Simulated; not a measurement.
How much do the gradients of KNaLaTaO₅ depend on the method?

Cell: a computed structure from the Materials Project (it need not be an observed phase), atoms as given.

Space group P4/nmm:1 (No. 129); a = 5.8491, c = 8.3603 Å.

```
site  Wyckoff  site symmetry       x       y       z
   K       2a           -4m2  0.5000  0.5000  0.0000
  Na       2c            4mm  0.5000  0.0000  0.2411
  La       2b           -4m2  0.5000  0.5000  0.5000
  Ta       2c            4mm  0.0000  0.5000  0.2540
  O9       2c            4mm  0.0000  0.5000  0.0319
 O10       8j            ..m  0.7716  0.2716  0.3247
```

One atom of each set is listed.

First run. All values are calculated (DFT, PBE, plane waves and PAW, scalar-relativistic, 420 eV cutoff, Γ-centred 4×4×3 k-points, Fermi–Dirac smearing 0.02 eV), not measured.

| site | V_zz (10²¹ V/m²) | η |
| --- | --- | --- |
| K | 1.44 | 0.00 |
| Na | 0.59 | 0.00 |
| La | 1.12 | 0.00 |
| Ta | 20.5 | 0.00 |
| O9 | 0.028 | 0.00 |
| O10 | 1.85 | 0.77 |

Second run. The same atoms and settings, except that the functional is r2SCAN and the cutoff is 500 eV.

Question: Given the first result, estimate the second.

Answer: 

```tsv
site	V_zz	η	change of V_zz
K	1.62	0.00	+0.18
Na	0.62	0.00	+0.03
La	0.80	0.00	-0.32
Ta	21.5	0.00	+1.03
O9	0.12	0.00	+0.09
O10	2.04	0.91	+0.19
```

The largest change of V_zz is on Ta, from 20.5 to 21.5. In per cent, |V_zz| changes by +12 on K, +6 on Na, -28 on La, +5 on Ta, +10 on O (all sites that start above 0.5).

Without spin–orbit coupling the gradients at and beside Ta can be off by some per cent, at some sites by more. With these PAW files V_zz is typically within 2 to 3 % of all-electron values, but misses above 10 % occur on Ta.
For the second run: The largest force is 0.6 eV/Å, so the atoms aren't at the calculated equilibrium and relaxing them would move these values.

Of two timed runs behind this (inputs of 18 atoms), the shorter took 27 s of wall time and the longer 59 s, on one thread of Arm Neoverse V2. Launch command: `dft run input.yaml --threads 1 --pin off --max-ram 2560MiB --backend cpu --events-out ev --progress --plain --runs-dir out`. The hosts were shared, and the program was a development build.
